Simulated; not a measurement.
# Does relaxation matter for the field gradients of CaF2 with sulfur replacing F?

Start: a supercell of CaF2 (fluorite type, Fm-3m) built from a Materials Project structure (computed, not necessarily an observed phase), with all atoms left at the host's positions.

```cif
data_Ca8SF15
_symmetry_space_group_name_H-M 'F-43m'
_symmetry_Int_Tables_number 216
_cell_length_a 11.0321
_cell_length_b 11.0321
_cell_length_c 11.0321
_cell_angle_alpha 90.000
_cell_angle_beta 90.000
_cell_angle_gamma 90.000
loop_
_atom_site_label
_atom_site_type_symbol
_atom_site_symmetry_multiplicity
_atom_site_Wyckoff_symbol
_atom_site_fract_x
_atom_site_fract_y
_atom_site_fract_z
Ca1 Ca 16 e 0.3750 0.1250 0.3750
Ca4 Ca 16 e 0.8750 0.8750 0.6250
S S 4 d 0.7500 0.7500 0.7500
F10 F 24 f 0.0000 0.7500 0.0000
F16 F 4 c 0.2500 0.2500 0.2500
F17 F 4 a 0.5000 0.0000 0.5000
F18 F 24 g 0.7500 0.0000 0.7500
F24 F 4 b 0.0000 0.5000 0.0000
```

One atom of each set is listed; the run and its k-mesh use a cell of 24 atoms with edges of 7.80, 7.80, 7.80 Å.

The numbers come from a DFT calculation (PBE, plane waves and PAW, scalar-relativistic, 420 eV cutoff, Γ-centred 3×3×3 k-points, Fermi–Dirac smearing 0.01 eV, cell charge -1).

The largest force at the start is 1.7 eV/Å. Relaxing the ions at fixed cell moves them by 0.177 Å at most (atom 20, F) and 0.099 Å rms.

| site | moved (Å) | first shell before | first shell after | V_zz before (10²¹ V/m²) | η before |
| --- | --- | --- | --- | --- | --- |
| Ca1 | 0.026 | 8 F at 2.39 Å | 8 F at 2.28–2.41 Å | 0.31 | 0.00 |
| Ca4 | 0.105 | 7 F at 2.39 Å, 1 S at 2.39 Å | 4 F at 2.28–2.34 Å, 1 S at 2.49 Å; also 3 F at 2.53 Å | -3.72 | 0.00 |
| S | 0.000 | 4 Ca at 2.39 Å | 4 Ca at 2.49 Å | 0.00 | – |
| F10 | 0.022 | 4 Ca at 2.39 Å | 4 Ca at 2.34–2.41 Å | -0.57 | 0.66 |
| F18 | 0.177 | 4 Ca at 2.39 Å | 4 Ca at 2.28–2.53 Å | -1.18 | 0.15 |

(1) What are V_zz and η after the relaxation?

Answers

(1) 

| site | V_zz after | η after | change of V_zz |
| --- | --- | --- | --- |
| Ca1 | 0.22 | 0.00 | -0.09 |
| Ca4 | -3.79 | 0.00 | -0.07 |
| S | 0.00 | – | 0.00 |
| F10 | 0.47 | 0.44 | – |
| F18 | -1.87 | 0.13 | -0.69 |

The largest change of V_zz along a kept axis is on F18, from -1.18 to -1.87. In per cent, |V_zz| changes by +2 on Ca, +59 on F (all sites that start above 0.5, bar those whose gradient vanishes or changes sign or whose main axis turns by over 40°). On F18 V_xx and V_yy change places (or their axes turn by over 50°), so the two values of η hide a larger change. On F10 the largest principal value lies along another axis in the second run, so the two V_zz can't be compared directly. Other sites without a gradient aren't listed.

The defect repeats with the cell of 24 atoms, so it feels its images: sites between two images don't show the values beside a lone defect, and zeros or small values of η there can come from the images' arrangement. A uniform background compensates the cell's charge.
Before: The neighbours have not yet relaxed around the defect (largest force 1.7 eV/Å), so a real crystal will differ.
After: The relaxation keeps the site symmetry -43m of the start, so the impurity can't leave its site; a start off the site could end lower.

Timing: of two timed runs behind this (inputs of 24 atoms), the shorter took 31 s of wall time and the longer 85 s, on one thread of Arm Neoverse V1. Launch command: `dft run input.yaml --threads 1 --pin off --max-ram 2560MiB --backend cpu --events-out ev --progress --plain --runs-dir out`. The machines were shared with other jobs. The program was a development build.
